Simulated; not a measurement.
**CaSi2: equation of state**

An exercise on one series of results from a longer session: the logs are not shown, and one member is left open.

Computed with an electronic-structure code (DFT LDA, scalar-relativistic, unless a step's input says otherwise).

## The starting structure

Symmetry: P-3m1, No. 164, trigonal system. The conventional cell has a = 3.850 Å, b = 3.850 Å, c = 5.200 Å, α = 90.00°, β = 90.00°, γ = 120.00°. Ca (site symmetry -3m) is surrounded by 6 Si at 3.04 Å. Around Si (site symmetry 3m) lie 3 Si at 2.45 Å and 3 Ca at 3.04 Å.

As a file:

```
Ca Si
1.0
     3.85000    0.00000    0.00000
    -1.92500    3.33420    0.00000
     0.00000    0.00000    5.20000
Ca Si
1 2
Direct
  0.00000 0.00000 0.00000
  0.33333 0.66667 0.40000
  0.66667 0.33333 0.60000
```

Atoms are numbered in the order of the input: Ca1, Si2, Si3.

Set-up of the first run:

input.yaml

```yaml
crystal:
  lattice:
    - [3.7979675322, 0.0, 0.0]
    - [-1.8989837661, 3.2891363657, 0.0]
    - [0.0, 0.0, 5.1297211146]
  atoms:
    - { symbol: Ca, position: [0.0, 0.0, 0.0] }
    - { symbol: Si, position: [0.3333333333, 0.6666666667, 0.4] }
    - { symbol: Si, position: [0.6666666667, 0.3333333333, 0.6] }
kpoints:
  mp_grid: { grid: [11, 11, 7] }
  band_path:
    path:
      - [0.0, 0.0, 0.0]
      - [0.5, 0.0, 0.0]
      - [0.3333333333, 0.3333333333, 0.0]
      - [0.0, 0.0, 0.0]
      - [0.0, 0.0, 0.5]
      - [0.5, 0.0, 0.5]
      - [0.3333333333, 0.3333333333, 0.5]
      - [0.0, 0.0, 0.5]
      - [0.5, 0.0, 0.5]
    npoints: 5
scf:
  occupations: { method: fermi_dirac, width: 0.08 }
hamiltonian:
  xc: lda
  pseudopotentials: { kind: all_electron, lapw: { basis_error: 0.0005 } }
output:
  forces: true
  stress: true
  eigenvalues: true
```

Started as:

```bash
$ dft run input.yaml --threads 1 --pin off --max-ram 4096MiB --backend cpu --events-out ev --progress --plain --runs-dir out
```

Among the steps run: Volume × 0.96, LAPW; Volume × 0.96, PAW; Volume × 0.96, crystal datasets; Volume × 0.99, LAPW; Volume × 0.99, PAW; Volume × 0.99, crystal datasets; Volume × 1.02, LAPW; Volume × 1.02, PAW; Volume × 1.02, crystal datasets; Volume × 1.06, LAPW; Volume × 1.06, PAW; Volume × 1.06, crystal datasets.

One table of the session follows, with a row left open; its other results are not shown here.

It belongs to the step «The equation of state». 

```
          method  volume (Å³/atom)  pressure (GPa)  largest force (eV/Å)
            LAPW            21.360           -2.47                 0.789
            LAPW            22.028           -4.22                 0.823
            LAPW            22.695               ?                     ?
            LAPW            23.585           -7.33                 0.876
             PAW            21.360           -2.45                 0.786
             PAW            22.028           -4.20                 0.820
             PAW            22.695           -5.69                 0.847
             PAW            23.585           -7.31                 0.874
crystal datasets            21.360           -2.47                 0.789
crystal datasets            22.028           -4.23                 0.823
crystal datasets            22.695           -5.71                 0.850
crystal datasets            23.585           -7.33                 0.876
```

**Question.** Estimate the row for LAPW, 22.695.

The run gave: pressure (GPa): -5.70; largest force (eV/Å): 0.850. In the column «pressure (GPa)» it lies between crystal datasets, 22.695 (-5.71) and PAW, 22.695 (-5.69).

Caveats from the session: Warnings in the runs' records: crystal datasets made.

Cost: 12 timed runs behind this (inputs of 3 atoms) needed 5.5 to 31 s of wall time each (median 9.5 s), on one thread of Arm Neoverse V1. The hosts were shared, and the program was a development build.
